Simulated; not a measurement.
SnS: levels along high-symmetry lines

```xyz
2
Lattice="0.0000 2.9000 2.9000 2.9000 0.0000 2.9000 2.9000 2.9000 0.0000" Properties=species:S:1:pos:R:3 pbc="T T T"
Sn    2.9000    2.9000    2.9000
S     0.0000    0.0000    0.0000
```

Atom numbers follow the list: Sn1, S2.

The cell is COD entry 1537798, as deposited and not checked against the literature; nothing was relaxed.

Spin–orbit coupling is left out, though it moves levels of the heavy atoms by tenths of an eV or more.

All numbers below come from an electronic-structure code, DFT, PBE, all-electron LAPW, scalar-relativistic.

Sampling and basis: a Γ-centred 9×9×9 k mesh, Fermi–Dirac smearing of 0.03 eV, basis error target 0.5 meV/atom, no spin polarisation.

Points in fractions of the reciprocal vectors of this cell: Γ (0, 0, 0), X (0.5, 0, 0.5), U (0.625, 0.25, 0.625), K (0.375, 0.375, 0.75), L (0.5, 0.5, 0.5), W (0.5, 0.25, 0.75). The path joins them by straight lines in the order Γ–X–U–K–Γ–L–W–X; legs that retrace an earlier one aren't tabulated. Energies are in eV from the Fermi level.

(1) List the levels at L between -14 and 1 eV.

(2) List the levels at X between -14 and 1 eV.

(3) List the levels at K between -14 and 1 eV.

(4) What is the band gap?

## Answers

(1) -13.16, -8.53, -2.64 (×2), -0.25, 0.39.

(2) -12.82, -6.12, -6.11, -4.24 (×2).

(3) -12.83, -7.35, -5.69, -3.77, -2.84.

(4) None at this level of theory (metallic, semimetallic, or a small gap that the functional closes).

Cost: the run behind this (2 atoms in its input) took 8.6 s of wall time on one thread (processor not recorded). The program was a development build.
